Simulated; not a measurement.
# LaGa3Cu (I4mm): electron–phonon coupling and resistivity

Aim: how strongly do electrons couple to phonons in LaGa3Cu (I4mm), and what resistivity does that give?

Program: an electronic-structure code. Level of theory: DFT PBE, scalar-relativistic, plane waves, PAW. Results are calculated unless marked as measured.

The experiments to compare with:

For LaCuGa3 (arc-melted, annealed polycrystal), “Crystal Electic Field and Possible Coupling with Phonon in Kondo lattice CeCuGa3” (2021, arxiv:2112.05336) gives, by heat capacity: Sommerfeld coefficient γ (from C/T vs T^2 fit over 2-7 K) 4.2 ± 0.3 mJ/(mol K²).

Report form: the programs' logs are mostly left out.

## (1) The structure

It takes space group I4mm (No. 107, tetragonal). Conventional cell: a = 4.284 Å, b = 4.284 Å, c = 10.448 Å, α = 90.00°, β = 90.00°, γ = 90.00°. Nearest to La lie 4 Cu at 3.25 Å and 12 Ga at 3.27 to 3.39 Å. Ga has 6 Ga at 2.54 to 3.03 Å and 2 Cu at 2.58 Å and 4 La at 3.37 to 3.39 Å nearest. Ga has 1 Cu at 2.41 Å and 4 Ga at 2.54 Å and 4 La at 3.27 Å nearest. Cu has 5 Ga at 2.41 to 2.58 Å and 4 La at 3.25 Å nearest. Farther neighbours are not listed.

## (2) Rough relaxation

Large forces or a large pressure at the start call for a first relaxation with loose thresholds.

The input, input.yaml:

```yaml
crystal:
  lattice:
    - [-2.14185, 2.14185, 5.2241]
    - [2.14185, -2.14185, 5.2241]
    - [2.14185, 2.14185, -5.2241]
  atoms:
    - { symbol: La, position: [0.1336, 0.1336, 0.0] }
    - { symbol: Ga, position: [0.8827, 0.3827, 0.5] }
    - { symbol: Ga, position: [0.3827, 0.8827, 0.5] }
    - { symbol: Ga, position: [0.7515, 0.7515, 0.0] }
    - { symbol: Cu, position: [0.5204, 0.5204, 0.0] }
kpoints:
  mp_grid: { grid: [6, 6, 6] }
hamiltonian:
  xc: pbe
scf:
  occupations: { method: gaussian, width: 0.1 }
output:
  forces: true
  stress: true
  eigenvalues: true
relax:
  adjacent_minimum: "off"
  f_tol: 0.05
  max_steps: 80
  cell: { stress_tol: 0.5 }
```

Launch:

```bash
dft run input.yaml --threads 16 --pin off --max-ram 61440MiB --backend cuda --events-out ev --progress --plain --runs-dir out
```

It took 5.5 s on 1 × NVIDIA GB200 with 16 threads of Arm Neoverse V2, shared host; peak memory 1.2 GiB; 11 s of CPU time.

Step by step:

```csv
step,energy less that of the first step (eV),largest force component (eV/Å),pressure (GPa),volume (Å³)
1,0.0000,1.0131,1.91,95.86
2,-0.1490,0.4029,-0.03,97.90
3,-0.1939,0.1539,0.24,97.43
4,-0.1986,0.0259,-0.32,98.14
5,-0.1997,0.0331,0.07,97.68
6*,-0.2002,0.0332,0.07,97.68
```

Relaxation steps marked * repeat the geometry before them on a plane-wave basis chosen anew for their cell, so energy and pressure can jump there.

Forces are held to the 8 operations that the run works with; a distortion that breaks them can't arise in this run.

```csv
"conventional cell, symmetrised",before,after,change
a (Å),4.284,4.322,+0.9 %
b (Å),4.284,4.322,+0.9 %
c (Å),10.448,10.456,+0.1 %
volume (Å³/atom),19.17,19.54,+1.9 %
```

The atoms that moved most (Å, as changes of fractional coordinates times the final cell):

```csv
atom,dx,dy,dz,length
Ga4,0.000,0.000,-0.142,0.142
Cu5,0.000,0.000,-0.138,0.138
Ga3,0.000,0.000,0.100,0.100
Ga2,0.000,0.000,0.100,0.100
La1,0.000,0.000,0.080,0.080
```

Final coordinates:

```xyz
5
Lattice="-2.1612 2.1612 5.2282 2.1612 -2.1612 5.2282 2.1612 2.1612 -5.2282" Properties=species:S:1:pos:R:3 pbc="T T T"
La    0.0000    0.0000    1.4765
Ga    0.0000    2.1612    4.1021
Ga    2.1612    0.0000    4.1021
Ga    0.0000    0.0000    7.7157
Cu    0.0000    0.0000    5.3033
```

This step gave:

| Item | Value |
| --- | --- |
| pressure | 0.06753 GPa |
| volume per atom | 19.54 Å³/atom |
| metallic on mesh | yes |
| gap on the k-mesh | 0 eV |

The largest force is now 0.033 eV/Å and the largest stress component 0.084 GPa.

## (3) Relaxing cell and atoms

The structure is brought to rest under this functional.

The input, input.yaml:

```yaml
crystal:
  lattice:
    - [-2.1611884309, 2.1611884309, 5.2281835156]
    - [2.1611884309, -2.1611884309, 5.2281835156]
    - [2.1611884309, 2.1611884309, -5.2281835156]
  atoms:
    - { symbol: La, position: [0.1412057102, 0.1412057102, 0.0] }
    - { symbol: Ga, position: [0.892304454, 0.392304454, 0.5] }
    - { symbol: Ga, position: [0.392304454, 0.892304454, 0.5] }
    - { symbol: Ga, position: [0.7378986899, 0.7378986899, 0.0] }
    - { symbol: Cu, position: [0.5071866919, 0.5071866919, 0.0] }
kpoints:
  mp_grid: { grid: [8, 8, 8] }
hamiltonian:
  xc: pbe
scf:
  occupations: { method: gaussian, width: 0.1 }
output:
  forces: true
  stress: true
  eigenvalues: true
relax:
  adjacent_minimum: "off"
  f_tol: 0.005
  max_steps: 80
  cell: { stress_tol: 0.05 }
```

Run time: 4 s. Hardware: 1 × NVIDIA GB200 with 16 threads; peak memory 1.1 GiB; 10 s of CPU time.

Step by step:

```csv
step,energy less that of the first step (eV),largest force component (eV/Å),pressure (GPa),volume (Å³)
1,0.0000,0.0475,0.08,97.68
2,-0.0003,0.0237,0.03,97.73
3,-0.0004,0.0042,0.02,97.72
4,-0.0004,0.0042,0.02,97.72
```

The log counts 1 steps on a newly chosen plane-wave basis, not all of them marked here; energy and pressure can jump at such steps.

```csv
"conventional cell, symmetrised",before,after,change
a (Å),4.322,4.315,-0.2 %
b (Å),4.322,4.315,-0.2 %
c (Å),10.456,10.497,+0.4 %
volume (Å³/atom),19.54,19.54,+0.0 %
```

Final coordinates:

```cif
data_structure
_symmetry_space_group_name_H-M 'P 1'
_symmetry_Int_Tables_number 1
_cell_length_a 6.0707
_cell_length_b 6.0707
_cell_length_c 6.0707
_cell_angle_alpha 138.365
_cell_angle_beta 138.365
_cell_angle_gamma 60.344
_cell_volume 97.72
loop_
_atom_site_label
_atom_site_type_symbol
_atom_site_fract_x
_atom_site_fract_y
_atom_site_fract_z
_atom_site_occupancy
La1 La 0.14081 0.14081 0.00000 1
Ga2 Ga 0.89215 0.39215 0.50000 1
Ga3 Ga 0.39215 0.89215 0.50000 1
Ga4 Ga 0.73828 0.73828 0.00000 1
Cu5 Cu 0.50750 0.50750 0.00000 1
```

This step gave:

- pressure: 0.02212 GPa

The largest force is now 0.0042 eV/Å and the largest stress component 0.027 GPa.

## (4) Relaxing tightly for phonons

Residual forces and stress shift phonon frequencies, so the cell is relaxed again, with tight thresholds and the mesh and smearing of this input.

The input, input.yaml:

```yaml
crystal:
  lattice:
    - [-2.1574853061, 2.1574853061, 5.2482549698]
    - [2.1574853061, -2.1574853061, 5.2482549698]
    - [2.1574853061, 2.1574853061, -5.2482549698]
  atoms:
    - { symbol: La, position: [0.1408071708, 0.1408071708, 0.0] }
    - { symbol: Ga, position: [0.8921532561, 0.3921532561, 0.5] }
    - { symbol: Ga, position: [0.3921532561, 0.8921532561, 0.5] }
    - { symbol: Ga, position: [0.7382825844, 0.7382825844, 0.0] }
    - { symbol: Cu, position: [0.5075037326, 0.5075037326, 0.0] }
kpoints:
  mp_grid: { grid: [10, 10, 10] }
hamiltonian:
  xc: pbe
scf:
  occupations: { method: methfessel_paxton, width: 0.2 }
output:
  forces: true
  stress: true
  eigenvalues: true
relax:
  adjacent_minimum: "off"
  f_tol: 0.001
  max_steps: 60
  cell: { stress_tol: 0.01 }
```

Run time: 5.4 s. Hardware: 1 × NVIDIA GB200 with 16 threads; peak memory 1.2 GiB.

Relaxation path:

```csv
step,energy less that of the first step (eV),largest force component (eV/Å),pressure (GPa),volume (Å³)
1,0.0000,0.0336,0.00,97.72
2,-0.0002,0.0118,-0.02,97.74
3,-0.0003,0.0073,-0.02,97.74
4,-0.0003,0.0003,0.01,97.72
5,-0.0003,0.0003,0.01,97.72
```

The log counts 1 steps on a newly chosen plane-wave basis, not all of them marked here; energy and pressure can jump at such steps.

```csv
"conventional cell, symmetrised",before,after,change
a (Å),4.315,4.319,+0.1 %
b (Å),4.315,4.319,+0.1 %
c (Å),10.497,10.475,-0.2 %
volume (Å³/atom),19.54,19.54,+0.0 %
```

The atoms that moved most (Å, as changes of fractional coordinates times the final cell):

```csv
atom,dx,dy,dz,length
La1,0.000,0.000,0.010,0.010
Cu5,0.000,0.000,-0.007,0.007
```

Final coordinates:

```cif
data_structure
_symmetry_space_group_name_H-M 'P 1'
_symmetry_Int_Tables_number 1
_cell_length_a 6.0630
_cell_length_b 6.0630
_cell_length_c 6.0630
_cell_angle_alpha 138.264
_cell_angle_beta 138.264
_cell_angle_gamma 60.499
_cell_volume 97.72
loop_
_atom_site_label
_atom_site_type_symbol
_atom_site_fract_x
_atom_site_fract_y
_atom_site_fract_z
_atom_site_occupancy
La1 La 0.14178 0.14178 0.00000 1
Ga2 Ga 0.89211 0.39211 0.50000 1
Ga3 Ga 0.39211 0.89211 0.50000 1
Ga4 Ga 0.73803 0.73803 0.00000 1
Cu5 Cu 0.50688 0.50688 0.00000 1
```

This step gave:

```yaml
pressure: 0.006747 GPa
```

The largest force is now 2.8e-4 eV/Å and the largest stress component 0.0068 GPa, small enough for phonons.

## (5) Coupling and resistivity: q 3×3×3, k 9×9×9, scattering 16×16×16

Phonons, couplings and the Boltzmann equation in one run.

The input, input.yaml:

```yaml
crystal:
  lattice:
    - [-2.1597348054, 2.1597348054, 5.23748853]
    - [2.1597348054, -2.1597348054, 5.23748853]
    - [2.1597348054, 2.1597348054, -5.23748853]
  atoms:
    - { symbol: La, position: [0.1417770268, 0.1417770268, 0.0] }
    - { symbol: Ga, position: [0.8921099504, 0.3921099504, 0.5] }
    - { symbol: Ga, position: [0.3921099504, 0.8921099504, 0.5] }
    - { symbol: Ga, position: [0.7380273272, 0.7380273272, 0.0] }
    - { symbol: Cu, position: [0.5068757452, 0.5068757452, 0.0] }
kpoints:
  mp_grid: { grid: [9, 9, 9] }
hamiltonian:
  xc: pbe
scf:
  occupations: { method: methfessel_paxton, width: 0.2 }
output:
  eigenvalues: true
phonons:
  method: dfpt
  qmesh: [3, 3, 3]
  temperatures: { t_max: 1000, t_step: 50 }
  qpath:
    path:
      - [0.0, 0.0, 0.0]
      - [0.0, 0.0, 0.5]
      - [0.25, 0.25, 0.25]
      - [0.0, 0.5, 0.0]
      - [0.0, 0.0, 0.0]
      - [0.5, 0.5, -0.5]
    npoints: 6
  electrical_resistivity:
    mesh: [16, 16, 16]
    temperatures: [20.0, 50.0, 80.0, 100.0, 150.0, 200.0, 273.0, 300.0, 400.0, 500.0, 600.0, 800.0]
  superconductivity: { mesh: [16, 16, 16] }
```

The job ended after 1.8 min (1 × NVIDIA GB200 with 16 threads; peak memory 7.9 GiB).

Numbers from this step:

```yaml
zero_point_energy: 0.1236 eV/cell
share_of_imaginary_modes_in_the_plain_interpolation_between_solved_wavevectors: 0
highest_frequency_solved_or_plainly_interpolated: 231 cm⁻¹
debye_temperature_second_moment: 264 K
resistivity_at_300_k: 22.39 μΩ cm, mean of the axes
coupling_constant_lambda: 0.4175
density_of_states_at_the_fermi_level: 0.9711 states/eV a spin and cell
log_mean_phonon_energy_omega_log: 12.12 meV
transport_coupling_constant_lambda_tr: 0.41, 0.41, 0.4223 (xx, yy, zz)
drude_plasma_energy: 5.034, 5.034, 4.024 eV (xx, yy, zz)
resistivity_times_mean_free_path: 14.18, 14.18, 19.84 × 10⁻¹⁶ Ω m² (xx, yy, zz)
second_moment_phonon_energy_omega: 14.50 meV
```

The Eliashberg function α²F has structure finer than the step of the table below, so its rows give means over 1 meV, whole bins alone (the curve runs from 0.112 to 28.6 meV). Peaks (meV: height): α²F 10.0: 0.205, 11.1: 0.250, 13.1: 0.261, 14.0: 0.340, 16.1: 0.369, 20.1: 0.325, 20.8: 0.436; α²F tr 10.0: 0.221, 11.1: 0.220, 13.1: 0.260, 14.0: 0.287, 16.1: 0.355, 20.1: 0.288, 20.8: 0.423.

Eliashberg function α²F against phonon energy; means over each step:

```csv
phonon energy (meV),α²F,α²F tr
1,1.0e-4,2.1e-5
2,0.00151,7.1e-4
3,0.00427,0.00278
4,0.00854,0.00720
5,0.0149,0.0149
6,0.0328,0.0354
7,0.102,0.114
8,0.132,0.135
9,0.156,0.149
10,0.184,0.192
11,0.181,0.171
12,0.139,0.136
13,0.189,0.193
14,0.233,0.208
15,0.0731,0.0688
16,0.219,0.226
17,0.0946,0.0991
18,0.0155,0.0150
19,0.0411,0.0380
20,0.237,0.216
21,0.231,0.225
22,0.0969,0.0876
23,0.0622,0.0738
24,0.0717,0.0800
25,0.102,0.104
26,0.0552,0.0480
27,0.0101,0.00742
28,0.0847,0.0976
```

Resistivity, by row:

```csv
T (K),ρ_xx (μΩ cm),ρ_yy,ρ_zz,"ρ by Ziman's lowest order, mean","ρ by relaxation times, mean",within 2 % of the coarser mesh
20,0.07746,0.07746,0.151,0.1663,0.1083,no
50,1.41,1.41,2.478,2.019,1.759,no
80,3.56,3.56,5.966,4.6,4.359,no
100,5.054,5.054,8.346,6.357,6.158,no
150,8.666,8.666,14.08,10.63,10.5,no
200,12.1,12.1,19.53,14.74,14.63,no
273,16.91,16.91,27.16,20.53,20.41,no
300,18.64,18.64,29.9,22.62,22.49,no
400,24.9,24.9,39.73,30.2,29.98,no
500,30.97,30.97,49.15,37.55,37.21,no
600,36.92,36.92,58.26,44.74,44.25,no
800,48.64,48.64,75.86,58.85,58.03,no
```

By its own test the run is not converged in the mesh. λ = 0.417 and 22.4 μΩ cm at 300 K. The run's own test puts 16 % between its two finest meshes on the component of the resistivity at 300 K that moves most, so it is not converged. By the run's own test λ moves by 19 % between its two finest scattering meshes.

[end of part 1 of 2]

[Logs are printed without paths, hosts, clocks, repeated set-up lines and the standing remarks that a program may print on its own settings, such as how far it seeks lower states.]

[Hosts, paths, dates, database ids (printed as entryN), source tags and the programs' standing remarks are cut or masked in the printed files.]
